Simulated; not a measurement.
Input and command of a calculation (plane waves; scalar-relativistic PAW potentials unless the input names others):

```yaml
crystal:
  lattice:
    - [-1.2502160087, 1.2502160087, -1.2502160087]
    - [-1.2502160087, -1.2502160087, 1.2502160087]
    - [0.0, 8.7515120609, 6.2510800435]
  atoms:
    - { symbol: Be, position: [-0.458325, 0.458325, 0.91665] }
    - { symbol: Be, position: [0.4583416667, 0.5416583333, 0.0833166667] }
    - { symbol: Be, position: [-0.1249916667, 0.1249916667, 0.2499833333] }
    - { symbol: Be, position: [0.291675, 0.708325, 0.41665] }
    - { symbol: Be, position: [-0.2916583333, 0.2916583333, 0.5833166667] }
    - { symbol: Be, position: [0.1250083333, 0.8749916667, 0.7499833333] }
basis:
  ecutwfc: "50 eV"
kpoints:
  mp_grid: { grid: [28, 28, 6] }
hamiltonian:
  xc: pbe
scf:
  occupations: { method: gaussian, width: 0.15 }
  max_iter: 100
output:
  forces: true
  eigenvalues: true
  stress: true
```

```bash
dft run input.yaml --threads 2 --pin off --max-ram 5120MiB --backend cpu --events-out ev --progress --plain --runs-dir out
```

Abridged log:
```
Warning: crystal.symmetry: narrowed to the stabiliser of the k-point mesh — unitary ops 8 → 4; excluded 4 operations that carry a point of the 28×28×6 mesh (shift [0, 0, 0]) off the mesh (the run samples exactly the mesh kpoints.mp_grid names, as under crystal.symmetry.detect: false, and its converged state has the mesh's symmetry, not the crystal's; ε∞, the Born charges and the force constants of a linear response (`dielectric:` by the response, `phonons.method: dfpt`) are averaged over those of the crystal's operations that the state keeps within a tolerance, where `mesh_tensors`, `unaverage ...
Basis set: ecut = 50 eV, 43 PW (Γ), exchange–correlation on 16×16×50 points (8 copies of the dense FFT grid, shifted against one another)
Bands: 12, of which v1, the nominal top of the filled ones, is band 6 counted from 1 (5 counted from 0)
Symmetry: 4 space group operations
k-points: 1234 of 4704
SCF iter   1: F=—  HF=-543.663724 eV  |F-HF|=—  |Δ(HF+E_count)|=         —  Δρ=4.34e-2  dr2=7.88e-1  ethr=1.77e-3  ⟨swp⟩=1.0  Hψ=46518  notcnv=0
SCF iter   2: F=—  HF=-543.606011 eV  |F-HF|=—  |Δ(HF+E_count)|=   5.77e-2  Δρ=2.70e-2  dr2=3.81e-1  ethr=1.77e-3  ⟨swp⟩=1.0  Hψ=24680  notcnv=0
SCF iter   3: F=—  HF=-543.616496 eV  |F-HF|=—  |Δ(HF+E_count)|=   1.05e-2  Δρ=9.56e-3  dr2=9.27e-1  ethr=1.77e-3  ⟨swp⟩=2.1  Hψ=21442  notcnv=0  defer=33  recentre
SCF iter   4: F=—  HF=-543.555091 eV  |F-HF|=—  |Δ(HF+E_count)|=   6.14e-2  Δρ=4.56e-3  dr2=1.46e-2  ethr=1.77e-3  ⟨swp⟩=1.1  Hψ=24758  notcnv=0  defer=43
SCF iter   5: F=—  HF=-543.553264 eV  |F-HF|=—  |Δ(HF+E_count)|=   1.83e-3  Δρ=5.06e-4  dr2=2.64e-4  ethr=1.22e-4  ⟨swp⟩=1.0  Hψ=13882  notcnv=0  defer=17
SCF iter   6: F=—  HF=-543.553231 eV  |F-HF|=—  |Δ(HF+E_count)|=   3.30e-5  Δρ=1.97e-4  dr2=8.87e-5  ethr=2.20e-6  ⟨swp⟩=2.0  Hψ=16923  notcnv=0  defer=17
SCF iter   7: F=—  HF=-543.555696 eV  |F-HF|=—  |Δ(HF+E_count)|=   2.47e-3  Δρ=1.73e-4  dr2=6.38e-5  ethr=7.39e-7  ⟨swp⟩=2.0  Hψ=20974  notcnv=0  defer=18
SCF iter   8: F=—  HF=-543.555695 eV  |F-HF|=—  |Δ(HF+E_count)|=   1.17e-6  Δρ=1.55e-4  dr2=4.94e-5  ethr=5.32e-7  ⟨swp⟩=1.0  Hψ=13416  notcnv=0  defer=18
SCF iter   9: F=—  HF=-543.555693 eV  |F-HF|=—  |Δ(HF+E_count)|=   2.11e-6  Δρ=1.05e-4  dr2=2.43e-5  ethr=4.11e-7  ⟨swp⟩=1.0  Hψ=13344  notcnv=0  defer=17
SCF iter  10: F=—  HF=-543.555691 eV  |F-HF|=—  |Δ(HF+E_count)|=   1.91e-6  Δρ=2.99e-5  dr2=2.07e-6  ethr=2.02e-7  ⟨swp⟩=1.0  Hψ=13341  notcnv=0  defer=17
SCF iter  11: F=—  HF=-543.555691 eV  |F-HF|=—  |Δ(HF+E_count)|=   1.59e-7  Δρ=7.82e-6  dr2=1.45e-7  ethr=1.73e-8  ⟨swp⟩=1.0  Hψ=13350  notcnv=0  defer=17
SCF iter  12: F=-543.555691 eV  HF=-543.555691 eV  |F-HF|=1.21e-10  |Δ(HF+E_count)|=   1.08e-8  Δρ=1.71e-7  dr2=1.29e-10  ethr=8.33e-10  ⟨swp⟩=6.1  Hψ=46484  notcnv=0
SCF 1 converged in 12 iterations: F = -543.555691 eV  dr2 = 1.29e-10
SCF converged after 12 iterations
Free energy (F): -543.555691 eV
Harris-Foulkes:  -543.555691 eV  (|F-HF|=1.21e-10)
Internal energy: -543.545198 eV  (E = F + TS)
E sigma→0 (E₀):  -543.550444 eV
Entropy (-TS):   -0.010493 eV (-1.749 meV/atom)
Fermi energy:    9.573253 eV
--- Forces (eV/Å), atoms counted from 1 ---
  atom   1  Be     0.00000000    -3.65397398    -3.65412634
  atom   2  Be     0.00000000     3.65397398     3.65412634
  atom   3  Be     0.00000000    -0.09523043    -0.09576818
  atom   4  Be     0.00000000    -0.01695525    -0.01928560
  atom   5  Be     0.00000000     0.01695525     0.01928560
  atom   6  Be     0.00000000     0.09523043     0.09576818
--- Stress (GPa, compression-positive) ---
        6.577585       0.000000       0.000000
        0.000000      20.556243      12.616153
        0.000000      12.616153      20.446546
  P = ⅓ Tr σ = 15.8601 GPa (158.601 kbar)
```

Problem. What is wrong with this input?

Solution. The fault is a cutoff far too low (basis.ecutwfc: 420 → "50 eV", the first being the value of the sound run). Setting it back cures it. The log, from which this was withheld above, says: «Warning: basis.ecutwfc = 50 eV is below the records' recommended 420 eV, and the density's cutoff is lower with it unless basis.ecutrho_ratio is high enough to keep the records' density cutoff: compare with a run at a higher cutoff» The run converged all the same, with an energy at zero smearing 1.9 eV/atom above the reference's, pressure 15.86 GPa, largest force 5.168 eV/Å, no gap on the mesh, so convergence alone doesn't show that an input is right. A reference run from the same start on usual settings converged with pressure 6.20 GPa, largest force 3.143 eV/Å, no gap on the mesh.

The run took 4 s on 2 threads of Arm Neoverse V1, on a shared host, peak memory 0.36 GiB.